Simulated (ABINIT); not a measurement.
Crystal: MoW.

```
W Mo
1.0
     1.57928   -2.23430    0.00000
     1.57928    2.23430    0.00000
     0.00000    0.00000    4.48659
W Mo
1 1
Cartesian
  1.5793 0.0000 2.2433
  0.0000 0.0000 0.0000
```

The cell comes from a database or a generator and needn't be the stable form of this composition.

| Item | Value |
| --- | --- |
| Program | ABINIT 10.8.3 (patched build) |
| Task | relaxation of cell and atoms |
| Functional | LDA |
| Potentials or basis | PseudoDojo NC SR LDA v0.4.1 standard |
| Cutoff | 1088 eV |
| k mesh | 8 × 8 × 4 |
| Occupations | fermi-dirac, width 0.05 eV |
| Spin | no spin polarisation |

At the start: pressure -11.0 GPa; volume 15.83 Å³/atom.

Question: How do energy, volume and symmetry change on relaxing?

Answer: Over 10 steps the energy falls by 23.1 meV/atom and the volume is 15.24 Å³/atom (-3.8 %); space group Cmmm (No. 65, to 0.05 Å).

Step by step:
```csv
step,energy change (eV),largest force (eV/Å),pressure (GPa),volume (Å³)
1,0.0000,0.0000,-10.97,31.66
2,-0.0424,0.0000,-1.30,30.61
3,-0.0442,0.0000,0.23,30.46
4,-0.0454,0.0000,0.75,30.40
5,-0.0461,0.0000,0.51,30.43
6,-0.0462,0.0000,0.11,30.46
7,-0.0462,0.0000,-0.04,30.48
8,-0.0462,0.0000,-0.04,30.48
9,-0.0462,0.0000,-0.01,30.48
10,-0.0462,0.0000,0.00,30.47
```

Final structure:
```xyz
2
Lattice="1.5709 -2.2162 0.0000 1.5709 2.2162 0.0000 0.0000 0.0000 4.3766" Properties=species:S:1:pos:R:3 pbc="T T T"
W     1.5709    0.0000    2.1883
Mo    0.0000    0.0000    0.0000
```

The LDA cell relaxation behind this (2 atoms in its input) needed 2.7 min (wall time) on 4 MPI ranks of AMD EPYC 9R45 (Zen 5). The command was `mpirun --bind-to none -np 4 abinit run.abi > log 2>&1`. The host was shared with other jobs.
